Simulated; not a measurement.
# TlI: energy along a strain

TlI, Cmcm, a = 4.582 Å, b = 12.920 Å, c = 5.251 Å (as given, not relaxed at this level: -2.0 GPa, forces to 0.06 eV/Å). The structure is a COD entry; whether it is the stable form wasn't checked. The program: LDA, PAW, 420 eV, Γ-centred 6×6×6 mesh on 4 atoms, Gaussian smearing 0.05 eV; no spin polarisation. Cell vectors (Å): 2.291 -6.460 0.000; 2.291 6.460 0.000; 0.000 0.000 5.251. The cell is strained by x per cent times the pattern (0 0 0 0 0 1) in the order xx yy zz yz xz xy (engineering shears), with fractional coordinates held. y is the free energy over the start, V0 = 38.857 Å³/atom. Symmetry makes y even in x.

| x (%) | y (meV/atom) |
| --- | --- |
| -2.00 | ? |
| -1.00 | 0.03 |
| 0.00 | 0.00 |
| 0.25 | 0.00 |
| 0.50 | 0.01 |
| 0.75 | 0.01 |
| 1.25 | 0.04 |
| 1.50 | 0.06 |
| 1.75 | 0.08 |

**Question.** Fit y = c2 x² + c4 x⁴ to the other rows, get the stiffness along the pattern, and predict the missing energy.

**Answer.** Least squares on the rows shown. y = 0.02680 x² − 0.0001951 x⁴. The clamped-ion stiffness p·C·p = 2 × 0.2680 eV × 160.2 / 38.857 Å³ = 2.2 GPa, which is C66 in these axes (second derivative at the start, which stands under stress). With a term in x⁶ added, the coefficient of x² becomes 0.02563, 4 % less, which shows how far this figure hangs on the form. At x = -2.00 the fit asked for gives 0.10 meV/atom. The run gave 0.10 meV/atom, the same to the digits shown.

Spin–orbit coupling is left out, which can shift energies with elements as heavy as these.

Time and hardware: 9 of the runs behind this (LDA single point; inputs of 4 atoms) needed 15 to 32 s of wall time each (median 22 s), on one thread of Arm Neoverse V1. Launch command: `dft run input.yaml --threads 1 --pin off --max-ram 2560MiB --backend cpu --events-out ev --progress --plain --runs-dir out`. The hosts were shared, and the program was a development build.
